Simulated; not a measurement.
**Na2PH3O5, one structure, two calculations**

Cell: a Materials Project structure (computed, not necessarily an observed phase), taken as it stands.

Space group P-1 (No. 2); a = 5.6849, b = 5.7677, c = 8.0524 Å, α = 104.27°, β = 108.56°, γ = 101.69°.

```csv
site,Wyckoff,site symmetry,x,y,z
Na1,2i,1,0.4836,0.3341,0.7856
Na3,2i,1,0.2637,0.7226,0.5635
H5,2i,1,0.2502,0.1394,0.0602
H7,2i,1,0.1981,0.7139,0.8826
H9,2i,1,0.0579,0.4259,0.8447
P,2i,1,0.1286,0.0868,0.2934
O13,2i,1,0.1928,0.2873,0.4792
O15,2i,1,0.8351,0.0120,0.1663
O17,2i,1,0.2200,0.8577,0.3101
O19,2i,1,0.2979,0.2307,0.1968
O21,2i,1,0.2301,0.5578,0.9027
```

One atom of each set is listed.

First run. The numbers come from a DFT calculation (PBE, plane waves and PAW, scalar-relativistic, 420 eV cutoff, Γ-centred 5×4×3 k-points, Fermi–Dirac smearing 0.02 eV).

```
site  V_zz (10²¹ V/m²)     η
 Na1              1.10  0.39
 Na3             -0.78  0.34
  H5              2.51  0.12
  H7              3.07  0.12
  H9              3.20  0.13
   P              4.66  0.32
 O13              8.25  0.06
 O15              8.15  0.18
 O17              8.48  0.11
 O19             11.43  0.88
 O21            -13.03  0.85
```

Second run. The same atoms and settings, except that the functional is r2SCAN and the cutoff is 500 eV.

(1) What does the second run give?

Results:

(1) 

```
site    V_zz     η  change of V_zz
 Na1    1.14  0.38           +0.04
 Na3   -0.82  0.38           -0.04
  H5    2.41  0.13           -0.10
  H7    2.97  0.13           -0.10
  H9    3.11  0.14           -0.09
   P    4.88  0.32           +0.22
 O13    8.36  0.06           +0.11
 O15    8.38  0.20           +0.23
 O17    8.67  0.10           +0.19
 O19   11.65  0.88           +0.22
 O21  -13.40  0.84           -0.37
```

The largest change of V_zz is on O21, from -13.03 to -13.40. In per cent, |V_zz| changes by +3 to +5 on Na, -4 to -3 on H, +5 on P, +1 to +3 on O (all sites that start above 0.5).

The lattice is static: at room temperature water may turn and average the couplings of its hydrogen.
For the second run: The largest force is 0.6 eV/Å, so the atoms aren't at the calculated equilibrium and relaxing them would move these values.

Cost: of two timed runs behind this (inputs of 22 atoms), the shorter needed 38 s of wall time and the longer 76 s, on one thread of Arm Neoverse V2. Launch command: `dft run input.yaml --threads 1 --pin off --max-ram 2560MiB --backend cpu --events-out ev --progress --plain --runs-dir out`. The hosts were shared with other jobs. The program was a development build.
